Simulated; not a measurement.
# LaOF

The computed numbers are results of PBE, scalar-relativistic (no spin polarisation) in a plane-wave PAW code at 420 eV, 8×8×8 k-mesh, Gaussian smearing of 0.05 eV; PAW files: the program's generated set soft_2.

```
La O F
1.0
     2.03270    1.17358    6.79096
    -2.03270    1.17358    6.79096
     0.00000   -2.34716    6.79096
La O F
2 2 2
Cartesian
  0.0000 0.0000 4.9152
  0.0000 0.0000 15.4576
  0.0000 0.0000 2.5128
  0.0000 0.0000 17.8601
  0.0000 0.0000 7.5640
  0.0000 0.0000 12.8089
```

The chain of runs began from a cell as deposited in COD, expanded in volume.

Cell and atoms are those of this level's equilibrium.

The cell has space group R-3m (read at 0.01 Å). In it the stress is 0.02, 0.02, 0.02, 0.00, 0.00, 0.00 GPa and the largest force component 0.002 eV/Å. Each change below starts from this cell, without further relaxation. Stress is in GPa, positive in compression, in the order xx, yy, zz, yz, xz, xy; energies are counted from the cell above.

**Question.** What happens when atom 3 (O) is moved by 0.05 Å along y?

**Answer.** The energy changes by 7.4 meV per cell, and the force on it along the shift is -0.291 eV/Å (−F/u = 5.82 eV/Å²). Stress: 0.28, -0.14, 0.05, 0.00, 0.00, 0.00.
```tsv
atom	Fx (eV/Å)	Fy	Fz
La1	0.000	0.048	0.000
La2	0.000	0.118	-0.007
O3	0.000	-0.291	0.009
O4	0.000	0.048	0.003
F5	0.000	0.075	-0.004
F6	0.000	0.001	0.000
```
In a harmonic crystal the energy would rise by −½F·u = ½ × 5.82 × 0.05² eV = 7.3 meV, which matches.

**Question.** One atom was moved along a Cartesian axis, and these forces appeared. Which atom, and about how far?
```tsv
atom	Fx (eV/Å)	Fy	Fz
La1	0.000	0.113	0.006
La2	0.000	0.264	-0.049
O3	0.000	-0.671	0.045
O4	0.000	0.106	0.022
F5	0.000	0.184	-0.020
F6	0.000	0.004	-0.004
```

**Answer.** Atom 3 (O) is moved by 0.12 Å along y; the energy changes by 41.2 meV per cell.

**Question.** What stress follows from an engineering strain of 1 % in xz, atoms carried along?

**Answer.** 0.03, 0.03, 0.03, 0.00, -0.65, -0.07 GPa; the energy changes by 1.9 meV per cell.
```tsv
atom	Fx (eV/Å)	Fy	Fz
La1	-0.030	0.000	-0.002
La2	0.030	0.000	0.002
O3	0.000	0.000	0.001
O4	0.000	0.000	-0.001
F5	0.020	0.000	-0.002
F6	-0.020	0.000	0.002
```
The change of the stress over the strain gives a clamped-atom stiffness of about 65 GPa for this component.
In a harmonic crystal the energy would rise by V(½Cε² − σ₀ε), with σ₀ the stress of the unstrained cell, = 2.0 meV, close to the run's value; the rest is anharmonic or numerical.

**Question.** What stress follows from an engineering strain of 2 % in yy, atoms carried along?

**Answer.** -1.48, -3.40, -1.55, 0.20, 0.00, 0.00 GPa; the energy changes by 21.0 meV per cell.
```tsv
atom	Fx (eV/Å)	Fy	Fz
La1	0.000	-0.004	-0.088
La2	0.000	0.004	0.088
O3	0.000	-0.035	-0.003
O4	0.000	0.035	0.003
F5	0.000	0.022	0.029
F6	0.000	-0.022	-0.029
```
The change of the stress over the strain gives a clamped-atom stiffness of about 171 GPa for this component, a secant value that lies under the elastic constant in tension and over it in compression, by several per cent for each per cent of strain.
In a harmonic crystal the energy would rise by V(½Cε² − σ₀ε), with σ₀ the stress of the unstrained cell, = 20.5 meV, which matches.

**Question.** All atoms and the cell are disturbed at random:
```
CELL_PARAMETERS angstrom
2.10897 1.17147 6.76965
-1.98521 1.14569 6.73707
0.03955 -2.40434 6.76842
ATOMIC_POSITIONS crystal
La 0.23590 0.25636 0.24031
La 0.74992 0.78215 0.73650
O 0.12942 0.11170 0.12051
O 0.86446 0.85471 0.91416
F 0.39677 0.36189 0.35907
F 0.62352 0.63319 0.62946
```
Give the energy change, the stress and the forces.

**Answer.** 197.0 meV per cell; stress -1.18, -2.33, -1.63, 0.87, -0.68, -1.10 GPa.
```tsv
atom	Fx (eV/Å)	Fy	Fz
La1	0.245	-0.196	-1.011
La2	0.502	-0.438	0.929
O3	-0.175	0.110	0.241
O4	-0.301	0.698	0.087
F5	-0.347	-0.050	-0.354
F6	0.074	-0.123	0.108
```

**Question.** All atoms and the cell are disturbed at random:
```
CELL_PARAMETERS angstrom
2.10096 1.24008 6.73690
-1.99078 1.25019 6.70217
0.06385 -2.28204 6.68355
ATOMIC_POSITIONS crystal
La 0.30386 0.19395 0.21340
La 0.72779 0.81574 0.73049
O 0.16169 0.08065 0.13692
O 0.87835 0.88682 0.86676
F 0.31761 0.39491 0.41364
F 0.61071 0.62793 0.63880
```
Give the energy change, the stress and the forces.

**Answer.** 677.3 meV per cell; stress 6.17, 5.57, 7.27, -2.50, -3.99, 2.66 GPa.
```
atom  Fx (eV/Å)      Fy      Fz
 La1     -1.676  -0.800   1.844
 La2      1.171  -0.134  -0.512
  O3     -1.234   0.046  -0.706
  O4      1.015   0.277  -0.731
  F5      0.634   0.480  -0.276
  F6      0.090   0.132   0.381
```

 Spin–orbit coupling, which matters for such heavy elements, is left out.

Run times: 7 timed runs behind this (PBE single point; inputs of 6 atoms) needed 6 to 20 s of wall time each (median 13 s), on 4 threads of Arm Neoverse V2. Launch command: `dft run input.yaml --threads 4 --pin off --max-ram 8192MiB --backend cpu --events-out ev --progress --plain --runs-dir out`. The hosts were shared with other jobs. The program was a development build.
